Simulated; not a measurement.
Runs of the program on Ni3Se2. It takes space group R32 (No. 155, trigonal). Conventional cell: a = 6.030 Å, b = 6.030 Å, c = 7.260 Å, α = 90.00°, β = 90.00°, γ = 120.00°. Se (site symmetry 3) has 6 Ni at 2.36 to 2.38 Å as nearest neighbours. Ni (site symmetry 2) has 4 Se at 2.36 to 2.38 Å and 4 Ni at 2.57 to 2.61 Å as nearest neighbours.

| task | level | spin | U | points for each segment of the path | hubbard projectors | double counting | gap on the mesh (eV) | pressure (GPa) | moment (μB) | largest force (eV/Å) |
| --- | --- | --- | --- | --- | --- | --- | --- | --- | --- | --- |
| band structure | r2SCAN | non-collinear, ferromagnetic start, SOC | - | 14 | - | - | none | (a) | 0.00 | 0.30 |
| projected density of states | r2SCAN+U | collinear, ferromagnetic start | Ni d U = 3 eV | - | ortho-atomic (the default) | fll (the default) | none | (c) | 1.18 | 0.94 |
| band structure | r2SCAN | collinear, ferromagnetic start | - | 14 | - | - | none | -1.9 | 0.00 | 0.30 |
| projected density of states | r2SCAN | collinear, ferromagnetic start | - | - | - | - | none | -1.9 | 0.00 | 0.30 |
| projected density of states | r2SCAN+U | collinear, ferromagnetic start | Ni d U = 1 eV | - | ortho-atomic (the default) | fll (the default) | none | -2.1 | 0.00 | 0.23 |
| projected density of states | r2SCAN+U | collinear, ferromagnetic start | Ni d U = 2 eV | - | ortho-atomic (the default) | fll (the default) | none | -2.2 | 0.00 | (b) |

Alike in all rows: potentials or basis built-in PAW; cell as given; k mesh 6 × 6 × 6; cutoff (eV) 500; smearing fermi-dirac 0.05 eV.

Q: Fill in the values left out.

A: (a) -1.8; (b) 0.17; (c) 10.7.

Caveats: the magnetic or orbital state may not be the lowest; the cell's inner coordinates are idealised or old, which leaves forces on the atoms; the PAW data sets come from PBE, with cores solved anew for the run's functional, which leaves a small shift of forces and pressure; the starting moments weren't kept; the density of states is complete only up to the lowest level of the last band computed (some runs).

A k mesh can miss the band edges, and rows without SOC leave out spin-orbit coupling on Se.

A gap of «none» marks a metal or a gap under the smearing width.

Run times: 6 timed runs behind this (inputs of 5 atoms) needed 47 s to 7.1 min of wall time each (median 2.2 min), on 2 threads of Intel Xeon 6975P-C (Granite Rapids). For example: r2SCAN band structure, 57 s; r2SCAN band structure with spin-orbit coupling, 6.1 min. Launch command: `dft run input.yaml --threads 2 --pin off --max-ram 5632MiB --backend cpu --events-out ev --progress --plain --runs-dir out`. Each time covers all that its run computed. The hosts were shared, so the times are rough. The program was a development build.
